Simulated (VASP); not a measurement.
Here is a VASP 6.6.1 calculation.

Contents of INCAR:

```
SYSTEM = YPt2
  PREC = Accurate
  ENCUT = 520
  EDIFF = 1E-7
  ISMEAR = 0
  SIGMA = 0.1
  LREAL = .False.
  LASPH = .True.
  NELM = 100
  ALGO = Normal
  ISIF = 2
  LWAVE = .False.
  LCHARG = .False.
  GGA = PE
  NBANDS = 40
```

The input KPOINTS:

```
regular mesh
0
Gamma
  4 4 4
  0 0 0
```

The input POSCAR:

```
YPt2
1.0
    0.0000000000      3.8253950000      3.8253950000
    3.8253950000      0.0000000000      3.8253950000
    3.8253950000      3.8253950000      0.0000000000
Y Pt
2 4
Direct
    0.5000000000      0.5000000000      0.5000000000
    0.7500000000      0.7500000000      0.7500000000
    0.6250000000      0.1250000000      0.1250000000
    0.1250000000      0.1250000000      0.1250000000
    0.1250000000      0.1250000000      0.6250000000
    0.1250000000      0.6250000000      0.1250000000
```

Potentials or basis: VASP PAW PBE potentials, release 64 (Y_sv, Pt).

Command:

```sh
$ cat potpaw_PBE.64/Y_sv/POTCAR potpaw_PBE.64/Pt/POTCAR > POTCAR
$ mpirun -np 1 vasp_std > vasp.out
```

**Question.** Predict the pressure.

**Answer.** 2.6 GPa.

**Question.** Estimate the band gap on the k mesh.

**Answer.** None (metal or under the smearing width).

Spin-orbit coupling is left out, which matters for the levels of Pt.

Timing: the PBE single point behind this (6 atoms in its input) took 38 s of wall time on one MPI rank of Intel Xeon 6975P-C (Granite Rapids). The host was shared, so the time is rough.
